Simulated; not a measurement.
ZrTiN2:

```
Zr Ti N
1.0
     1.57391    0.90870    5.11815
    -1.57391    0.90870    5.11815
     0.00000   -1.81740    5.11815
Zr Ti N
1 1 2
Direct
  0.50000 0.50000 0.50000
  0.00000 0.00000 0.00000
  0.25633 0.25633 0.25633
  0.74367 0.74367 0.74367
```

The cell comes from a database or a generator and needn't be the stable form of this composition.

Base run:

```yaml
Program: an electronic-structure code
Functional: PBEsol
Potentials_or_basis: all-electron LAPW, scalar-relativistic
Cutoff: 302 eV
Density_cutoff: 1207 eV
Basis_error_allowed: 0.002 eV/atom
k_mesh: 10 × 10 × 10
Occupations: fermi-dirac, width 0.05 eV
Spin: no spin polarisation
```

Its results: pressure -10.3 GPa; largest force 0.201 eV/Å.

**Question.** The run is repeated on the same cell with these changes: functional from PBEsol to r2SCAN. What comes out?

**Answer.** Pressure -5.0 GPa; largest force 0.223 eV/Å.

Not every run made on this cell is shown here.

Wall time of the runs with 4 atoms in the input: r2SCAN band structure, 48 s; PBEsol band structure, 54 s. They ran on 2 threads of AMD EPYC 7R43 (Zen 3). Each time covers all that its run computed. The hosts were shared, and the program was a development build.
